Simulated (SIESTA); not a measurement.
**TaNi3 under changes of volume**

One of the cells (12.273 Å³/atom); the others are scaled copies at fixed shape and fractional positions:

```
CELL_PARAMETERS angstrom
0.00000 2.56804 3.72908
2.56325 0.00000 3.72908
2.56325 2.56804 0.00000
ATOMIC_POSITIONS crystal
Ta 0.00000 0.00000 0.00000
Ni 0.75000 0.75000 0.75000
Ni 0.25000 0.25000 0.25000
Ni 0.50000 0.50000 0.50000
```

The cell comes from a database or a generator and needn't be the stable form of this composition.

* Program: SIESTA 5.4.2
* Functional: PBEsol
* Potentials or basis: PseudoDojo 0.4 standard (PBEsol files)
* Basis: DZP (energy shift 0.003 Ry; two zetas on semicore shells)
* Grid cutoff: 800 Ry
* Energy shift: 0.003 Ry
* k mesh: 8 × 8 × 8
* Occupations: fermi-dirac, width 0.05 eV
* Spin: collinear spin, ferromagnetic start
* Starting moments: [0.0, 1.0, 1.0, 1.0] μB

| volume (Å³/atom) | energy over the lowest point (meV/atom) | pressure (GPa) |
| --- | --- | --- |
| 11.311 | ? | ? |
| 11.551 | 7.87 | 8.2 |
| 11.792 | 0.00 | 2.5 |
| 12.273 | 7.29 | -7.1 |
| 12.514 | 21.37 | -11.5 |
| 12.755 | 41.80 | -15.2 |

What does the run at 11.311 Å³/atom give?

Energy over the lowest point 25.16 meV/atom; pressure 15.0 GPa.

Worked out: A Birch-Murnaghan fit of order 3 (a polynomial in V^(-2/3)) to the other rows has its minimum at 11.91 Å³/atom with B0 = V·E''(V) = 249 GPa (rough, since the energies scatter) at fixed shape and positions, which overstates the stiffness. It gives 24.11 meV/atom at 11.311 Å³/atom, against the run's 25.16, and -dE/dV = 13.8 GPa, against 15.0.

Energies are extrapolated to zero smearing.

Caveats: short orbitals over semicore shells can move pressures by several GPa; the basis of atomic orbitals isn't converged, which shifts pressures, moduli and gaps.

Run times: 6 timed runs behind this (PBEsol single point; inputs of 4 atoms) took 5.7 to 6.1 min of wall time each (median 5.8 min), on one thread of Arm Neoverse V1. Launch command of the longest: `siesta TaNi3.fdf > TaNi3.out 2>&1`. The hosts were shared with other jobs, which can slow a run.
